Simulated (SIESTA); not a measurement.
MgZnO2 under changes of volume

One of the cells (9.921 Å³/atom); the others are scaled copies at fixed shape and fractional positions:

```
Zn Mg O
1.0
     1.52181    0.87862    4.94647
    -1.52181    0.87862    4.94647
     0.00000   -1.75724    4.94647
Zn Mg O
1 1 2
Direct
  0.50000 0.50000 0.50000
  0.00000 0.00000 0.00000
  0.74709 0.74709 0.74709
  0.25291 0.25291 0.25291
```

The cell comes from a database or a generator and needn't be the stable form of this composition.

| Property | Result |
| --- | --- |
| Program | SIESTA 5.4.2 |
| Functional | LDA |
| Potentials or basis | PseudoDojo 0.4 standard (LDA files) |
| Basis | DZP (energy shift 0.003 Ry; two zetas on semicore shells) |
| Grid cutoff | 800 Ry |
| Energy shift | 0.003 Ry |
| k mesh | 10 × 10 × 10 |
| Occupations | fermi-dirac, width 0.05 eV |
| Spin | no spin polarisation |

| volume (Å³/atom) | energy over the lowest point (meV/atom) | pressure (GPa) | gap on the mesh (eV) | largest force (eV/Å) |
| --- | --- | --- | --- | --- |
| 9.326 | 0.00 | -0.6 | 2.81 | 0.299 |
| 9.524 | ? | ? | ? | ? |
| 9.722 | 10.58 | -7.7 | 2.53 | 0.328 |
| 9.921 | 22.06 | -10.7 | 2.40 | 0.339 |
| 10.119 | 37.10 | -13.5 | 2.28 | 0.350 |
| 10.318 | 55.32 | -15.9 | 2.16 | 0.358 |
| 10.516 | 76.37 | -18.0 | 2.04 | 0.365 |

What does the run at 9.524 Å³/atom give?

Energy over the lowest point 3.08 meV/atom; pressure -4.3 GPa; gap on the mesh 2.67 eV; largest force 0.316 eV/Å.

Worked out: A Birch-Murnaghan fit of order 3 (a polynomial in V^(-2/3)) to the other rows has its minimum at 9.30 Å³/atom, just outside them, with B0 = V·E''(V) = 189 GPa and B' = 4.1 at fixed shape and positions, which overstates the stiffness. It gives 3.09 meV/atom at 9.524 Å³/atom, against the run's 3.08, and -dE/dV = -4.3 GPa, against -4.3. A straight line through the other rows of the gap, of slope -6.38 eV per unit of ln V, gives 2.67 eV, against the run's 2.67.

Energies are extrapolated to zero smearing.

Caveats: short orbitals over semicore shells can move pressures by several GPa; the valence orbitals were made in a potential fitted to the semicore shell under them, which widens gaps by tenths of an eV or more; the basis of atomic orbitals isn't converged, which shifts pressures, moduli and gaps.

A mesh can miss the band edges.

Timing: 7 timed runs behind this (LDA single point; inputs of 4 atoms) took 2.6 to 3.1 min of wall time each (median 2.8 min), on one thread of Arm Neoverse V1. Launch command of the longest: `siesta MgZnO2.fdf > MgZnO2.out 2>&1`. The hosts were shared, so the times are rough.
